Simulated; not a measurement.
**GeS: the effect of functional**

GeS:

```xyz
4
Lattice="1.9341 -5.5290 0.0000 1.9341 5.5290 0.0000 0.0000 0.0000 3.8618" Properties=species:S:1:pos:R:3 pbc="T T T"
Ge    1.9341    3.9997    0.9654
Ge    1.9341   -3.9997    2.8963
S     1.9341    1.6487    0.9654
S     1.9341   -1.6487    2.8963
```

Measurements of this composition are mostly on another form, of space group No. 62.

Alike in all runs:

```yaml
Program: an electronic-structure code
Task: band structure
Potentials_or_basis: built-in PAW
Cutoff: "420 eV (not typed: the program's choice for these potentials)"
k_mesh: 7 × 7 × 7
Occupations: fermi-dirac, width 0.05 eV
Spin: no spin polarisation
```

```csv
functional,gap on the mesh (eV),pressure (GPa),largest force (eV/Å)
LDA,0.72,-3.5,0.09
PBE,0.79,1.6,0.25
PBEsol,?,?,?
```

Problem. What does the run with functional PBEsol give?

Solution. gap on the mesh 0.72 eV; pressure -1.8 GPa; largest force 0.17 eV/Å.

Caveats: the k mesh misses the band edges, so the gap on the mesh is wider than the one along the path; the PAW data sets come from PBE, with cores solved anew for the run's functional, which leaves a small shift of forces and pressure (some runs).

Wall-clock times with 4 atoms in the input: PBE band structure, 12 s; PBEsol band structure, 12 s; LDA band structure, 16 s. They ran on one thread of Intel Xeon at 2.3 GHz. The times give a sense of scale, and aren't a controlled comparison. The hosts were shared, and the program was a development build.
